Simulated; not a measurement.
TiNi: what relativity and spin–orbit coupling change

```
Ti Ni
1.0
     3.01500    0.00000    0.00000
     0.00000    3.01500    0.00000
     0.00000    0.00000    3.01500
Ti Ni
1 1
Direct
  0.50000 0.50000 0.50000
  0.00000 0.00000 0.00000
```

Atom numbers follow the list: Ti1, Ni2.

The cell is COD entry 1100132, as deposited and not checked against the literature; nothing was relaxed.

One fixed cell is solved with PBE by LAPW (all electrons) under different relativistic treatments. Pressure is positive in compression.

Numerical set-up: a Γ-centred 12×12×12 k mesh, Fermi–Dirac smearing of 0.05 eV, basis error target 1 meV/atom, spin-polarised from start moments Ni2 1.5 μB (the moments died away, and the run ended non-magnetic).

```csv
setting,P (GPa),"lowest level at Γ above −25 eV, from the valence-band top or, without a gap, the Fermi level (eV)"
scalar-relativistic,-0.71,-7.75
non-relativistic,1.40,-7.50
with spin–orbit coupling,-0.68,-7.75
```

Time and hardware: 3 timed runs behind this (inputs of 2 atoms) took 32 s to 9 min of wall time each, on one thread (processor not recorded). The program was a development build.
